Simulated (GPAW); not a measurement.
Runs of GPAW 26.7.0 on NaBi. The structure is tetragonal, space group P4/mmm (No. 123). Conventional cell: a = 3.405 Å, b = 3.405 Å, c = 4.867 Å, α = 90.00°, β = 90.00°, γ = 90.00°. Bi (site symmetry 4/mmm) is surrounded by 4 Bi at 3.41 Å and 8 Na at 3.42 Å. Na (site symmetry 4/mmm) has 4 Na at 3.41 Å and 8 Bi at 3.42 Å as nearest neighbours. The cell is a database's computed one.

```csv
task,level,potentials or basis,spin,cell,k mesh,cutoff (eV),maxiter,fermi k mesh,hybrids on these orbitals,symmetry,band path,other keys,mesh quality,gap on the mesh (eV),pressure (GPa)
Fermi surface,LDA,"the program's PAW data sets (release 1.2.1) made for this functional, pw",off,"P4/mmm, 28.22 Å³/atom",8 × 8 × 6,680,150,12 × 12 × 10,-,-,-,-,not flagged,none,(b)
one-shot levels on a semilocal density,LDA,"the program's PAW data sets (release 1.2.1) made for this functional, pw",off,"P4/mmm, 28.22 Å³/atom",3 × 3 × 3,600,150,-,"["HSE06", "EXX", "YS-PBE0"]",point_group=False,-,-,coarse,none,-1.6
single point,PBE,"GPAW PAW data sets (gpaw-data 1.2.1), pw",off,"P4/mmm, 28.22 Å³/atom",12 × 12 × 9,800,80,-,-,-,-,"several, not listed",not flagged,none,0.8
Fermi surface,LDA,"the program's PAW data sets (release 1.2.1) made for this functional, pw",off,"P4/mmm, 29.63 Å³/atom",8 × 8 × 6,680,150,12 × 12 × 10,-,-,-,-,not flagged,none,(a)
Fermi surface,LDA,"the program's PAW data sets (release 1.2.1) made for this functional, pw",off,"P4/mmm, 25.4 Å³/atom",8 × 8 × 6,680,150,12 × 12 × 10,-,-,-,-,not flagged,none,1.7
band structure,PBE,"PAW data sets generated in the run's folder for this functional, pw",off,"P4/mmm, 28.22 Å³/atom",6 × 6 × 4,800,150,-,-,-,"GXMGZRAZ,XR,MA",-,not flagged,-,0.9
relaxation of cell and atoms,PBE+D3(BJ),"GPAW PAW data sets (gpaw-data 1.2.1), pw",off,relaxed,6 × 6 × 4,800,150,-,-,-,-,-,not flagged,none,-0.1
band structure,BP86,"PAW data sets generated in the run's folder for this functional, pw","SOC, no magnetisation","P4/mmm, 28.22 Å³/atom",6 × 6 × 4,800,150,-,-,-,"GXMGZRAZ,XR,MA",-,not flagged,-,1.2
```

Alike in all rows: smearing fermi-dirac 0.05 eV.

Question: Fill in the values left out.

Answer: (a) -3.2; (b) -2.0.

Caveats: some runs use coarse meshes; spin-orbit coupling is left out, which moves the levels of the heavy elements (some runs); the cutoff is short for stress and forces, so pressures can be off by a GPa or more (some runs); one-shot exact exchange on a metal's smeared states is rough (some runs); the real-space grid changes only in steps as the cell moves (some runs); pairwise dispersion overbinds metals, which lowers pressure and volume (some runs); spin-orbit coupling was added after a scalar SCF, so levels and gaps hold it while energy, forces, pressure and moments don't (some runs); this program's spin-orbit splittings come out too wide for heavy elements (some runs).

A k mesh can miss the band edges, and rows without SOC leave out spin-orbit coupling on Bi.

A gap of «none» marks a metal or a gap under the smearing width.

Run times: 8 timed runs behind this took 34 s to 3.1 min of wall time each (median 77 s), on one thread of AMD EPYC 9R45 (Zen 5) or Intel Xeon Platinum 8259CL (Skylake/Cascade Lake). Of these: PBE band structure, 68 s; BP86 band structure, 87 s; PBE single point, 2.2 min; PBE+D3(BJ) cell relaxation, 2.6 min. Each time covers all that its run computed. The hosts were shared, so the times are rough.
